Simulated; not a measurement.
TlBr: equation of state with LDA

Crystal: TlBr.

```xyz
2
Lattice="3.9800 0.0000 0.0000 0.0000 3.9800 0.0000 0.0000 0.0000 3.9800" Properties=species:S:1:pos:R:3 pbc="T T T"
Tl    0.0000    0.0000    0.0000
Br    1.9900    1.9900    1.9900
```

```json
{
  "Program": "unnamed code",
  "Task": "equation of state",
  "Functional": "LDA",
  "Potentials or basis": "built-in PAW",
  "Cutoff": "420 eV",
  "Density cutoff": "1680 eV",
  "k mesh": "7 × 7 × 7",
  "Occupations": "fermi-dirac, width 0.05 eV",
  "Spin": "no spin polarisation"
}
```

```
Equilibrium volume : 28.30 Å³/atom (rough: see the caveat)
Bulk modulus       : 34 GPa (rough)
```

Energy against volume, from the lowest point:
| volume (Å³/atom) | energy (meV/atom) |
| --- | --- |
| 29.631 | 0.00 |
| 30.262 | 6.47 |
| 30.892 | 14.86 |
| 31.522 | 24.91 |
| 32.153 | 36.41 |
| 32.783 | 49.15 |
| 33.414 | 62.97 |

All runs of the series together: 4.3 s on 2 threads of Intel(R) Xeon(R) Platinum 8488C (Sapphire Rapids), on a shared host.

Caveat: the minimum lies near or beyond the end of the volumes run. Spin-orbit coupling is left out, which matters for the levels of Tl.
